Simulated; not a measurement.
**TlBiSe2 under changes of volume**

One of the cells (30.115 Å³/atom); the others are scaled copies at fixed shape and fractional positions:

```
Bi Tl Se
1.0
     2.14116    1.23620    7.58498
    -2.14116    1.23620    7.58498
     0.00000   -2.47240    7.58498
Bi Tl Se
1 1 2
Direct
  0.00000 0.00000 0.00000
  0.50000 0.50000 0.50000
  0.26120 0.26120 0.26120
  0.73880 0.73880 0.73880
```

The cell comes from a database or a generator and needn't be the stable form of this composition.

* Program: an electronic-structure code
* Functional: PBE
* Potentials or basis: built-in PAW earlier set
* Cutoff: 600 eV
* Density cutoff: 2400 eV
* k mesh: 7 × 7 × 7
* Occupations: fermi-dirac, width 0.05 eV
* Spin: no spin polarisation

```tsv
volume (Å³/atom)	energy over the lowest point (meV/atom)	pressure (GPa)	gap on the mesh (eV)	largest force (eV/Å)
28.308	?	?	?	?
28.911	18.02	3.2	0.11	0.298
29.513	8.06	2.1	0.16	0.195
30.115	2.20	1.1	0.20	0.100
30.717	0.00	0.1	0.25	0.011
31.320	1.10	-0.7	0.28	0.071
31.922	5.15	-1.4	0.32	0.148
```

Question: What does the run at 28.308 Å³/atom give?

Answer: Energy over the lowest point 32.53 meV/atom; pressure 4.5 GPa; gap on the mesh 0.06 eV; largest force 0.410 eV/Å.

Worked out: A Birch-Murnaghan fit of order 3 (a polynomial in V^(-2/3)) to the other rows has its minimum at 30.81 Å³/atom with B0 = V·E''(V) = 44 GPa and B' = 4.6 at fixed shape and positions, which overstates the stiffness. It gives 32.57 meV/atom at 28.308 Å³/atom, against the run's 32.53, and -dE/dV = 4.5 GPa, against 4.5.

Energies are extrapolated to zero smearing.

Caveats: odd divisions of the mesh miss points on the zone boundary, where band edges often lie, so the gap on the mesh can be too wide; spin-orbit coupling is left out, which as a rule narrows the gap of such compounds by several tenths of an eV.

A mesh can miss the band edges.

Timing: 7 timed runs behind this (PBE single point; inputs of 4 atoms) needed 10 to 15 s of wall time each (median 11 s), on 2 threads of Arm Neoverse V2. Launch command: `dft run input.yaml --threads 2 --pin off --max-ram 5120MiB --backend cpu --events-out ev --progress --plain --runs-dir out`. The hosts were shared, so the times are rough. The program was a development build.
